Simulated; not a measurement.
# YAlGeO5: gradients and densities at the nuclei, part 2 of 2

What field gradients would nuclear probes meet in YAlGeO5? The gradients are computed first, then checked by further runs. The cell is a computed entry of the Materials Project. Planned: a single point, then r2SCAN.

DFT, PBE, plane-wave PAW, default files, scalar-relativistic, as far as a step names no other. The steps go on from the part before.

## (3) Functional r2SCAN

The input, input.yaml:

```yaml
crystal:
  lattice:
    - [7.326743, 0.0, 0.0]
    - [0.0, 8.419885, 0.0]
    - [0.0, 0.0, 5.67449]
  atoms:
    - { symbol: "Y", position: [0.35725, 0.326104, 0.0] }
    - { symbol: "Y", position: [0.64275, 0.673896, 0.0] }
    - { symbol: "Y", position: [0.85725, 0.173896, 0.0] }
    - { symbol: "Y", position: [0.14275, 0.826104, 0.0] }
    - { symbol: Al, position: [0.5, 0.0, 0.249571] }
    - { symbol: Al, position: [0.0, 0.5, 0.750429] }
    - { symbol: Al, position: [0.5, 0.0, 0.750429] }
    - { symbol: Al, position: [0.0, 0.5, 0.249571] }
    - { symbol: Ge, position: [0.120248, 0.144264, 0.5] }
    - { symbol: Ge, position: [0.879752, 0.855736, 0.5] }
    - { symbol: Ge, position: [0.620248, 0.355736, 0.5] }
    - { symbol: Ge, position: [0.379752, 0.644264, 0.5] }
    - { symbol: O, position: [0.339129, 0.05324, 0.0] }
    - { symbol: O, position: [0.660871, 0.94676, 0.0] }
    - { symbol: O, position: [0.839129, 0.44676, 0.0] }
    - { symbol: O, position: [0.160871, 0.55324, 0.0] }
    - { symbol: O, position: [0.34659, 0.068914, 0.5] }
    - { symbol: O, position: [0.65341, 0.931086, 0.5] }
    - { symbol: O, position: [0.84659, 0.431086, 0.5] }
    - { symbol: O, position: [0.15341, 0.568914, 0.5] }
    - { symbol: O, position: [0.105704, 0.287385, 0.253263] }
    - { symbol: O, position: [0.894296, 0.712615, 0.253263] }
    - { symbol: O, position: [0.605704, 0.212615, 0.746737] }
    - { symbol: O, position: [0.394296, 0.787385, 0.746737] }
    - { symbol: O, position: [0.894296, 0.712615, 0.746737] }
    - { symbol: O, position: [0.105704, 0.287385, 0.746737] }
    - { symbol: O, position: [0.394296, 0.787385, 0.253263] }
    - { symbol: O, position: [0.605704, 0.212615, 0.253263] }
    - { symbol: O, position: [0.0, 0.0, 0.285154] }
    - { symbol: O, position: [0.5, 0.5, 0.714846] }
    - { symbol: O, position: [0.0, 0.0, 0.714846] }
    - { symbol: O, position: [0.5, 0.5, 0.285154] }
kpoints:
  mp_grid: { grid: [3, 3, 4] }
scf:
  occupations: { method: fermi_dirac, width: 0.02 }
hamiltonian:
  xc: r2scan
  pseudopotentials: { kind: paw }
output:
  forces: true
  stress: true
  populations: true
  efg:
    quadrupole_moments_barn: { Al: 0.1466, Ge: -0.196, O: -0.02558 }
    contact_densities: true
  write_density: true
  write_potential: true
  elf: true
  volumetric_format: npy
```

Launch:

```sh
> dft run input.yaml --threads 1 --pin off --max-ram 2560MiB --backend cpu --events-out ev --progress --plain --runs-dir out
```

The log of the run:

```text
Warning: RAYON_NUM_THREADS=1 ignored (pool sized by the plan → 1); use --threads N
Y: output.efg is read without spin–orbit coupling, which moves field gradients at and beside such atoms by some per cent and up to a factor of two; PAW files take it under magnetization.noncollinear and magnetization.spin_orbit
Engine: dft, aarch64-unknown-linux-gnu
Pseudopotentials: kind: paw
Pseudopotential: Y, paw, valence charge 11, recommended cutoff 500 eV (meta_gga), Y.paw
Pseudopotential: Al, paw, valence charge 3, recommended cutoff 500 eV (meta_gga), Al.paw
Pseudopotential: Ge, paw, valence charge 14, recommended cutoff 500 eV (meta_gga), Ge.paw
Pseudopotential: O, paw, valence charge 6, recommended cutoff 500 eV (meta_gga), O.paw
Functional definition: r2SCAN
  parameter k0 = 0.174
  parameter k1 = 0.065
  parameter a1 = 4.9479
  exchange = r2scan_x(k0 = k0, k1 = k1, a1 = a1)
  correlation = r2scan_c
Crystal: 32 atoms, lattice volume = 350.061 Å³
Basis set: ecut = 500 eV, 8893 PW (Γ), exchange–correlation on 216×256×180 points (64 copies of the dense FFT grid, shifted against one another)
Bands: 148, of which v1, the nominal top of the filled ones, is band 116 counted from 1 (115 counted from 0)
Symmetry: 8 space group operations
Space group: Pbam (ITA 55), of the structure as read, at distance tolerance 7.0e-5 Å
k-points: 12 of 36
Non-local potential: Y, projectors of the file, l = 0: 3, l = 1: 2, l = 2: 2, l = 3: 1
Non-local potential: Al, projectors of the file, l = 0: 2, l = 1: 2, l = 2: 1
Non-local potential: Ge, projectors of the file, l = 0: 2, l = 1: 2, l = 2: 3, l = 3: 1
Non-local potential: O, projectors of the file, l = 0: 2, l = 1: 2, l = 2: 1
PAW form: soft (Blöchl's): semilocal exchange-correlation on the pseudo side does not see the compensation charge
PAW frozen core: Y, regenerated for the run's functional (the file was generated under x = pbe(κ = 0.804, μ = 0.2195149727645171), c = pbe(β = 0.06672455060314922))
PAW frozen core: Al, regenerated for the run's functional (the file was generated under x = pbe(κ = 0.804, μ = 0.2195149727645171), c = pbe(β = 0.06672455060314922))
PAW frozen core: Ge, regenerated for the run's functional (the file was generated under x = pbe(κ = 0.804, μ = 0.2195149727645171), c = pbe(β = 0.06672455060314922))
PAW frozen core: O, regenerated for the run's functional (the file was generated under x = pbe(κ = 0.804, μ = 0.2195149727645171), c = pbe(β = 0.06672455060314922))
PAW one-centre angular grid: Y, 590 points (default); XC on 160 Gauss nodes
PAW one-centre angular grid: Al, 302 points (default); XC on 160 Gauss nodes
PAW one-centre angular grid: Ge, 590 points (default); XC on 160 Gauss nodes
PAW one-centre angular grid: O, 302 points (default); XC on 160 Gauss nodes
Initial density: superposition of atomic densities (neutral atoms: chi_scale 0, normalization atom), corrected by the library's trained network
Initial wavefunctions: pseudopotential atomic-orbital guess
Functional: x = r2scan, c = r2scan; τ floored in thin density (d = 2e-4 eV/Å³)
SCF iter   1: F=—  HF=-46227.154954 eV  |F-HF|=—  |Δ(HF+E_count)|=         —  Δρ=1.04e-2  dr2=3.47e-1  dr2_τ=1.60e0  ethr=1.77e-3  ⟨swp⟩=6.1  Hψ=6665  notcnv=0  defer=97
preconditioner: auto → Resta (q_TF=auto, 2.548 Å⁻¹)  ε∞=3.4  [insulator: Δε(μ)=4.576 eV  Ē_g=19.361 eV  σ=0.020 eV  W_gap=1.00  n_scr=102 (ndim 8)  ℏωp=29.7 eV  f_vac=0.016  D(μ)=0.00/eV (n_scr^D=0)  ε∞_Penn≈3.4]
SCF iter   2: F=—  HF=-46228.146276 eV  |F-HF|=—  |Δ(HF+E_count)|=   9.91e-1  Δρ=5.76e-3  dr2=7.19e-2  dr2_τ=6.99e-3  ethr=1.50e-4  ⟨swp⟩=2.0  Hψ=3080  notcnv=0  defer=316
SCF iter   3: F=—  HF=-46228.140579 eV  |F-HF|=—  |Δ(HF+E_count)|=   5.70e-3  Δρ=1.69e-3  dr2=4.63e-3  dr2_τ=6.52e-4  ethr=3.10e-5  ⟨swp⟩=2.0  Hψ=2230  notcnv=0  defer=316
SCF iter   4: F=—  HF=-46228.140771 eV  |F-HF|=—  |Δ(HF+E_count)|=   1.92e-4  Δρ=5.06e-4  dr2=7.97e-4  dr2_τ=1.27e-4  ethr=2.00e-6  ⟨swp⟩=2.0  Hψ=2859  notcnv=0  defer=316
SCF iter   5: F=—  HF=-46228.140583 eV  |F-HF|=—  |Δ(HF+E_count)|=   1.88e-4  Δρ=1.47e-4  dr2=4.96e-5  dr2_τ=6.70e-6  ethr=3.44e-7  ⟨swp⟩=2.0  Hψ=2803  notcnv=0  defer=316
SCF iter   6: F=—  HF=-46228.140955 eV  |F-HF|=—  |Δ(HF+E_count)|=   3.72e-4  Δρ=5.17e-5  dr2=7.13e-6  dr2_τ=9.93e-7  ethr=2.14e-8  ⟨swp⟩=2.0  Hψ=2420  notcnv=0  defer=316
SCF iter   7: F=—  HF=-46228.140954 eV  |F-HF|=—  |Δ(HF+E_count)|=   5.56e-7  Δρ=1.56e-5  dr2=5.95e-7  dr2_τ=7.53e-8  ethr=3.07e-9  ⟨swp⟩=2.0  Hψ=2802  notcnv=0  defer=316
SCF iter   8: F=-46228.140954 eV  HF=-46228.140955 eV  |F-HF|=1.46e-8  |Δ(HF+E_count)|=   2.01e-7  Δρ=3.90e-6  dr2=5.13e-8  dr2_τ=4.86e-9  ethr=4.31e-11  ⟨swp⟩=15.3  Hψ=12835  notcnv=0
SCF 1 converged in 8 iterations: F = -46228.140954 eV  dr2 = 5.13e-8
SCF converged after 8 iterations
Free energy (F): -46228.140954 eV
Harris-Foulkes:  -46228.140955 eV  (|F-HF|=1.46e-8)
Internal energy: -46228.140954 eV  (E = F + TS)
E sigma→0 (E₀):  -46228.140954 eV
Fermi energy:    10.391678 eV
--- Per-component energies (eV) ---
  E_band       = -944.956705
  E_kinetic    = 5327.729059
  E_local      = -18514.960696  (includes V_loc(G=0)·N_el)
  E_nonlocal   = 2884.694675
  E_hartree    = 7440.716530
  E_xc         = -2582.225188
  E_vxc        = -3425.234290  (∫ρ·V_xc dr)
  E_paw        = -24626.808748  (= ΣΔE_a)
  E_vpaw       = -2304.501227  (= ΣTr[D̂ρ^β])
  E_aug_tail   = 0.020552  (compensation charges beyond the density's cutoff)
  E_vtau       = 205.870256  (kinetic-family band-sum trace: ∫τ·v_τ [+ j·A + Jᵃ·Aᵃ] dr)
  E_ewald      = -16151.469012
  E_core_change = -5.838127  (= ΣΔE_core)
  E_smearing   = -0.000000  (= −TS)
  E_closure    = 0.000000  (closes the sum)
  Σ components = -46228.140954   (vs F -46228.140954, Δ=0.00e0)
--- Forces (eV/Å), atoms counted from 1 ---
  atom   1  Y     -0.08412273    -0.03676982     0.00000000
  atom   2  Y      0.08412273     0.03676982    -0.00000000
  atom   3  Y     -0.08412273     0.03676982    -0.00000000
  atom   4  Y      0.08412273    -0.03676982     0.00000000
  atom   5  Al     0.00000000     0.00000000    -0.08538540
  atom   6  Al    -0.00000000     0.00000000     0.08538540
  atom   7  Al    -0.00000000     0.00000000     0.08538540
  atom   8  Al     0.00000000    -0.00000000    -0.08538540
  atom   9  Ge     0.03685524    -0.06796877     0.00000000
  atom  10  Ge    -0.03685524     0.06796877    -0.00000000
  atom  11  Ge     0.03685524     0.06796877    -0.00000000
  atom  12  Ge    -0.03685524    -0.06796877     0.00000000
  atom  13  O      0.18633273    -0.02126731    -0.00000000
  atom  14  O     -0.18633273     0.02126731     0.00000000
  atom  15  O      0.18633273     0.02126731    -0.00000000
  atom  16  O     -0.18633273    -0.02126731     0.00000000
  atom  17  O     -0.24615436     0.08444749    -0.00000000
  atom  18  O      0.24615436    -0.08444749     0.00000000
  atom  19  O     -0.24615436    -0.08444749     0.00000000
  atom  20  O      0.24615436     0.08444749    -0.00000000
  atom  21  O     -0.00027740    -0.13290572     0.25595662
  atom  22  O      0.00027740     0.13290572     0.25595662
  atom  23  O     -0.00027740     0.13290572    -0.25595662
  atom  24  O      0.00027740    -0.13290572    -0.25595662
  atom  25  O      0.00027740     0.13290572    -0.25595662
  atom  26  O     -0.00027740    -0.13290572    -0.25595662
  atom  27  O      0.00027740    -0.13290572     0.25595662
  atom  28  O     -0.00027740     0.13290572     0.25595662
  atom  29  O      0.00000000     0.00000000     0.36566753
  atom  30  O     -0.00000000     0.00000000    -0.36566753
  atom  31  O     -0.00000000     0.00000000    -0.36566753
  atom  32  O      0.00000000     0.00000000     0.36566753
  max |Σ_I F_I| component: 2.78e-17 eV/Å
--- Stress (GPa, compression-positive) ---
       -6.235585       0.000000       0.000000
        0.000000      -6.767590       0.000000
        0.000000       0.000000      -7.310284
  P = ⅓ Tr σ = -6.7712 GPa (-67.712 kbar)
--- PAW observables at the nuclei: V_zz in 10²¹ V/m², potentials from the cell's mean, atoms counted from 1 ---
  atom   1  Y  V_zz =    +6.482103   η = 0.7883   by run symmetry: allowed
            electrostatic potential = -5715.327052 V   contact ρ = 443557.168897 e/Å³
  atom   2  Y  V_zz =    +6.482103   η = 0.7883   by run symmetry: allowed
            electrostatic potential = -5715.327052 V   contact ρ = 443557.168897 e/Å³
  atom   3  Y  V_zz =    +6.482103   η = 0.7883   by run symmetry: allowed
            electrostatic potential = -5715.327052 V   contact ρ = 443557.168897 e/Å³
  atom   4  Y  V_zz =    +6.482103   η = 0.7883   by run symmetry: allowed
            electrostatic potential = -5715.327052 V   contact ρ = 443557.168897 e/Å³
  atom   5  Al V_zz =    +1.094623   η = 0.5660   by run symmetry: allowed   C_q = +3.8802 MHz
            electrostatic potential = -1231.418188 V   contact ρ = 10060.333354 e/Å³
  atom   6  Al V_zz =    +1.094623   η = 0.5660   by run symmetry: allowed   C_q = +3.8802 MHz
            electrostatic potential = -1231.418188 V   contact ρ = 10060.333354 e/Å³
  atom   7  Al V_zz =    +1.094623   η = 0.5660   by run symmetry: allowed   C_q = +3.8802 MHz
            electrostatic potential = -1231.418188 V   contact ρ = 10060.333354 e/Å³
  atom   8  Al V_zz =    +1.094623   η = 0.5660   by run symmetry: allowed   C_q = +3.8802 MHz
            electrostatic potential = -1231.418188 V   contact ρ = 10060.333354 e/Å³
  atom   9  Ge V_zz =    +4.068704   η = 0.2207   by run symmetry: allowed   C_q = -19.2826 MHz
            electrostatic potential = -4322.947171 V   contact ρ = 210021.745776 e/Å³
  atom  10  Ge V_zz =    +4.068704   η = 0.2207   by run symmetry: allowed   C_q = -19.2826 MHz
            electrostatic potential = -4322.947171 V   contact ρ = 210021.745776 e/Å³
  atom  11  Ge V_zz =    +4.068704   η = 0.2207   by run symmetry: allowed   C_q = -19.2826 MHz
            electrostatic potential = -4322.947171 V   contact ρ = 210021.745776 e/Å³
  atom  12  Ge V_zz =    +4.068704   η = 0.2207   by run symmetry: allowed   C_q = -19.2826 MHz
            electrostatic potential = -4322.947171 V   contact ρ = 210021.745776 e/Å³
  atom  13  O  V_zz =    -1.816905   η = 0.9401   by run symmetry: allowed   C_q = +1.1238 MHz
            electrostatic potential = -626.461648 V   contact ρ = 2150.317031 e/Å³
  atom  14  O  V_zz =    -1.816905   η = 0.9401   by run symmetry: allowed   C_q = +1.1238 MHz
            electrostatic potential = -626.461648 V   contact ρ = 2150.317031 e/Å³
  atom  15  O  V_zz =    -1.816905   η = 0.9401   by run symmetry: allowed   C_q = +1.1238 MHz
            electrostatic potential = -626.461648 V   contact ρ = 2150.317031 e/Å³
  atom  16  O  V_zz =    -1.816905   η = 0.9401   by run symmetry: allowed   C_q = +1.1238 MHz
            electrostatic potential = -626.461648 V   contact ρ = 2150.317031 e/Å³
  atom  17  O  V_zz =    +9.977735   η = 0.6312   by run symmetry: allowed   C_q = -6.1714 MHz
            electrostatic potential = -625.573517 V   contact ρ = 2149.862890 e/Å³
  atom  18  O  V_zz =    +9.977735   η = 0.6312   by run symmetry: allowed   C_q = -6.1714 MHz
            electrostatic potential = -625.573517 V   contact ρ = 2149.862890 e/Å³
  atom  19  O  V_zz =    +9.977735   η = 0.6312   by run symmetry: allowed   C_q = -6.1714 MHz
            electrostatic potential = -625.573517 V   contact ρ = 2149.862890 e/Å³
  atom  20  O  V_zz =    +9.977735   η = 0.6312   by run symmetry: allowed   C_q = -6.1714 MHz
            electrostatic potential = -625.573517 V   contact ρ = 2149.862890 e/Å³
  atom  21  O  V_zz =    +8.481348   η = 0.3370   by run symmetry: allowed   C_q = -5.2459 MHz
            electrostatic potential = -625.638094 V   contact ρ = 2151.152116 e/Å³
  atom  22  O  V_zz =    +8.481348   η = 0.3370   by run symmetry: allowed   C_q = -5.2459 MHz
            electrostatic potential = -625.638094 V   contact ρ = 2151.152116 e/Å³
  atom  23  O  V_zz =    +8.481348   η = 0.3370   by run symmetry: allowed   C_q = -5.2459 MHz
            electrostatic potential = -625.638094 V   contact ρ = 2151.152116 e/Å³
  atom  24  O  V_zz =    +8.481348   η = 0.3370   by run symmetry: allowed   C_q = -5.2459 MHz
            electrostatic potential = -625.638094 V   contact ρ = 2151.152116 e/Å³
  atom  25  O  V_zz =    +8.481348   η = 0.3370   by run symmetry: allowed   C_q = -5.2459 MHz
            electrostatic potential = -625.638094 V   contact ρ = 2151.152116 e/Å³
  atom  26  O  V_zz =    +8.481348   η = 0.3370   by run symmetry: allowed   C_q = -5.2459 MHz
            electrostatic potential = -625.638094 V   contact ρ = 2151.152116 e/Å³
  atom  27  O  V_zz =    +8.481348   η = 0.3370   by run symmetry: allowed   C_q = -5.2459 MHz
            electrostatic potential = -625.638094 V   contact ρ = 2151.152116 e/Å³
  atom  28  O  V_zz =    +8.481348   η = 0.3370   by run symmetry: allowed   C_q = -5.2459 MHz
            electrostatic potential = -625.638094 V   contact ρ = 2151.152116 e/Å³
  atom  29  O  V_zz =    -5.100266   η = 0.6401   by run symmetry: allowed   C_q = +3.1546 MHz
            electrostatic potential = -625.183762 V   contact ρ = 2152.318045 e/Å³
  atom  30  O  V_zz =    -5.100266   η = 0.6401   by run symmetry: allowed   C_q = +3.1546 MHz
            electrostatic potential = -625.183762 V   contact ρ = 2152.318045 e/Å³
  atom  31  O  V_zz =    -5.100266   η = 0.6401   by run symmetry: allowed   C_q = +3.1546 MHz
            electrostatic potential = -625.183762 V   contact ρ = 2152.318045 e/Å³
  atom  32  O  V_zz =    -5.100266   η = 0.6401   by run symmetry: allowed   C_q = +3.1546 MHz
            electrostatic potential = -625.183762 V   contact ρ = 2152.318045 e/Å³
--- Band table (eV; the first three rows and the last of 12) ---
[... 4 lines left out ...]
--- Löwdin populations: 32 sites ---
  site symbol       q [e]
     0      Y      9.6440
     1      Y      9.6440
     2      Y      9.6440
     3      Y      9.6440
     4     Al      1.7496
     5     Al      1.7496
     6     Al      1.7496
     7     Al      1.7496
     8     Ge     12.4401
     9     Ge     12.4401
    10     Ge     12.4401
    11     Ge     12.4401
    12      O      6.8141
    13      O      6.8141
    14      O      6.8141
    15      O      6.8141
    16      O      6.8062
    17      O      6.8062
    18      O      6.8062
    19      O      6.8062
    20      O      6.7592
    21      O      6.7592
    22      O      6.7592
    23      O      6.7592
    24      O      6.7592
    25      O      6.7592
    26      O      6.7592
    27      O      6.7592
    28      O      6.7344
    29      O      6.7344
    30      O      6.7344
    31      O      6.7344
  spilling = 0.005055 (of n_electrons = 232.000000)
```

Run time: 2.6 min. Hardware: 1 thread of Arm Neoverse V2, shared host; peak memory 1.6 GiB.

At the end: gap on the mesh 4.46 eV, largest force 0.366 eV/Å, pressure -6.8 GPa.

Against step 2 (V_zz in 10²¹ V/m²):

```tsv
site	atoms	V_zz, PBE	V_zz, r2SCAN	η, PBE	η, r2SCAN
Y	1, 2, 3, …	6.32	6.48	0.79	0.79
Al	5, 6, 7, …	1.11	1.09	0.57	0.57
Ge	9, 10, 11, …	3.93	4.07	0.23	0.22
O13	13, 14, 15, …	-1.82	-1.82	0.80	0.94
O17	17, 18, 19, …	9.94	9.98	0.64	0.63
O21	21, 22, 23, …	8.37	8.48	0.32	0.34
O29	29, 30, 31, …	-5.20	-5.10	0.62	0.64
```

The sizes of the gradients above 0.15 moved by 1.4 % in the median, 4 % at the site that moves most (small gradients counted from 0.15; Ge, 3.93 to 4.07). The cutoff follows the datasets, from 420 to 500 eV.

Density in a lattice plane of the grid's cell (edges 7.33 and 8.42 Å, at 0.000 of the third edge), which holds Y and O.

Ten even steps from ' ' (0.04 e/Å³) to '@' (7.32 e/Å³):
```
                      ..++@@%%::        
  ..::--::              ::**==..        
  ::======..              ..            
  ::======..                            
    ::--::              ::--::          
                      ::======..        
      ..              ::======..        
    ::++==..          ..::--::          
  ..++@@##::                            
    ::==--..                  ..--==::  
                              ::##@@++..
            ::--::..          ..==++::  
          ..======::              ..    
          ..======::                    
            ::--::              ::--::  
                              ..======::
              ..              ..======::
          ..==**::              ::--::..
          ::%%@@++..                    
          ..--==::      ::==--..        
```
Columns run along the first of these edges and rows up along the second, over one cell in 20 and 20 even steps from the bottom left corner. Atoms in the plane (fractional): Y at (0.36, 0.33), Y at (0.64, 0.67), Y at (0.86, 0.17), Y at (0.14, 0.83), O at (0.34, 0.05), O at (0.66, 0.95), O at (0.84, 0.45), O at (0.16, 0.55).

ELF in the same plane.

Values, 12 rows by 10 columns:
```
0.06 0.78 0.66 0.17 0.19 0.21 0.77 0.74 0.61 0.02
0.46 0.68 0.79 0.13 0.03 0.04 0.31 0.44 0.09 0.02
0.08 0.83 0.79 0.04 0.05 0.11 0.82 0.79 0.05 0.05
0.04 0.30 0.42 0.09 0.02 0.45 0.70 0.80 0.16 0.04
0.19 0.77 0.73 0.63 0.02 0.07 0.81 0.69 0.15 0.18
0.12 0.78 0.81 0.35 0.02 0.04 0.02 0.35 0.81 0.78
0.19 0.18 0.15 0.69 0.81 0.07 0.02 0.63 0.73 0.77
0.04 0.04 0.16 0.80 0.70 0.45 0.02 0.09 0.42 0.30
0.08 0.05 0.05 0.79 0.82 0.11 0.05 0.04 0.79 0.83
0.46 0.02 0.09 0.44 0.31 0.04 0.03 0.13 0.79 0.68
0.06 0.02 0.61 0.74 0.77 0.21 0.19 0.17 0.66 0.78
0.04 0.02 0.35 0.83 0.80 0.15 0.80 0.83 0.35 0.02
```
Columns run along the first of these edges and rows up along the second, over one cell in 10 and 12 even steps from the bottom left corner. Atoms in the plane (fractional): Y at (0.36, 0.33), Y at (0.64, 0.67), Y at (0.86, 0.17), Y at (0.14, 0.83), O at (0.34, 0.05), O at (0.66, 0.95), O at (0.84, 0.45), O at (0.16, 0.55).

Both are smooth fields of the valence electrons: close to the nuclei they are not physical.

Outside the cores ELF peaks at 0.87 on the O–Al line, 0.7 Å from O; 0.86 in the shell around O, 0.6 Å from O; 0.85 beside O, off the lines to its neighbours, 0.7 Å from O.

## (4) Simulated spectra, from step 2

¹⁷O (I = 5/2, Q = -25.58 mb) in zero field: pure quadrupole lines, for atoms at rest. Strengths are squared matrix elements for a powder, against the strongest line of the same site.

```tsv
site	count	line (MHz)	strength
O13	4	0.261	1.00
O13	4	0.308	0.90
O13	4	0.569	0.06
O17	4	1.27	1.00
O17	4	1.73	0.82
O17	4	3.00	0.05
O21	8	0.858	1.00
O21	8	1.52	0.68
O29	4	0.653	1.00
O29	4	0.905	0.81
O29	4	1.56	0.04
```

## (5) Outcome

This closing draws on all 2 parts.

| quantity | value |
| --- | --- |
| state (step 2) | gap on the mesh 3.83 eV, largest force 0.090 eV/Å, pressure -0.5 GPa |
| V_zz by site, step 2 (10²¹ V/m²) | Y 6.32, Al 1.11, Ge 3.93, O13 -1.82, O17 9.94, O21 8.37, O29 -5.20 |
| largest C_Q in size, step 2 | 18.6 MHz, ⁷³Ge at Ge |
| step 3 (functional r2SCAN) against step 2 | 1.4 % in the median, 4 % at the site that moves most (small gradients counted from 0.15; Ge, 3.93 to 4.07) |

What this shows: The largest gradient sits at O17 (1 Ge at 1.78 Å, 2 Al at 1.90 Å; also 1 Ge at 3.14 Å). Between PBE and r2SCAN the gradients differ by up to 4 % at the worst site (1.4 % in the median). The highest ¹⁷O quadrupole line lies at 3.00 MHz, for nuclei at rest; thermal motion mostly lowers such lines a little. The program warns that gradients near heavy atoms lack spin–orbit coupling.

The gaps are Kohn-Sham values of a semilocal functional, not quasiparticle or optical gaps. Such gaps usually fall short of the measured ones.
